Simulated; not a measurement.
# ZrO2: the cost of one run

Code: an electronic-structure code. Linear response, PAW datasets, plane waves. No spin polarisation and no zero-point or thermal motion.

## Step 1: The structure to begin with

The cell was relaxed beforehand with PBEsol.

It is monoclinic, P2_1/c (No. 14); conventional cell a = 5.128 Å, b = 5.211 Å, c = 5.296 Å, β = 99.6°, 11.63 Å³ an atom. Around Zr lie 7 O at 2.05–2.25 Å; around O lie 4 Zr at 2.15–2.25 Å; around O lie 3 Zr at 2.05–2.15 Å.

Structure file:

```xyz
12
Lattice="5.1284 0.0000 -0.0198 0.0000 5.2110 0.0000 -0.8648 0.0000 5.2250" Properties=species:S:1:pos:R:3 pbc="T T T"
Zr    1.2404    0.2254    1.0886
Zr    3.4556    2.8309    1.5041
Zr    3.0232    4.9856    4.1166
Zr    0.8080    2.3801    3.7011
O     1.8860    3.9484    2.4970
O     2.8100    1.3429    0.0956
O     2.3776    1.2626    2.7081
O     1.4537    3.8681    5.1095
O     0.0633    1.7525    1.7827
O     4.6327    4.3580    0.8099
O     4.2004    3.4585    3.4224
O    -0.3691    0.8530    4.3952
```

## Step 2: Phonons at Γ with PBEsol

input.yaml

```yaml
crystal:
  lattice:
    - [5.1283762586, 0.0, -0.0198462684]
    - [0.0, 5.2109856948, 0.0]
    - [-0.8647500787, 0.0, 5.224993634]
  atoms:
    - { symbol: Zr, position: [0.2771781111, 0.0432604564, 0.2093887249] }
    - { symbol: Zr, position: [0.7228218889, 0.5432604564, 0.2906112751] }
    - { symbol: Zr, position: [0.7228218889, 0.9567395436, 0.7906112751] }
    - { symbol: Zr, position: [0.2771781111, 0.4567395436, 0.7093887249] }
    - { symbol: O, position: [0.4486345637, 0.7577074119, 0.4796017709] }
    - { symbol: O, position: [0.5513654363, 0.2577074119, 0.0203982291] }
    - { symbol: O, position: [0.5513654363, 0.2422925881, 0.5203982291] }
    - { symbol: O, position: [0.4486345637, 0.7422925881, 0.9796017709] }
    - { symbol: O, position: [0.0699114877, 0.3363030494, 0.3414538193] }
    - { symbol: O, position: [0.9300885123, 0.8363030494, 0.1585461807] }
    - { symbol: O, position: [0.9300885123, 0.6636969506, 0.6585461807] }
    - { symbol: O, position: [0.0699114877, 0.1636969506, 0.8414538193] }
kpoints:
  mp_grid: { grid: [4, 4, 4] }
hamiltonian:
  xc: pbesol
scf:
  occupations: { method: fixed }
phonons:
  method: dfpt
  dielectric: true
  qpoints: [[0, 0, 0]]
  rigid_motions: translations
```

On the command line:

```sh
$ dft run input.yaml --threads 4 --pin off --max-ram 7372MiB --backend cpu --events-out ev --progress --plain --runs-dir out
```

**Question.** How long does this run take on 4 threads of Intel Xeon Platinum 8259CL at 2.50GHz (Skylake/Cascade Lake), shared host, and how much memory does it need?

About 2.8 min, with a peak of 2 GiB.
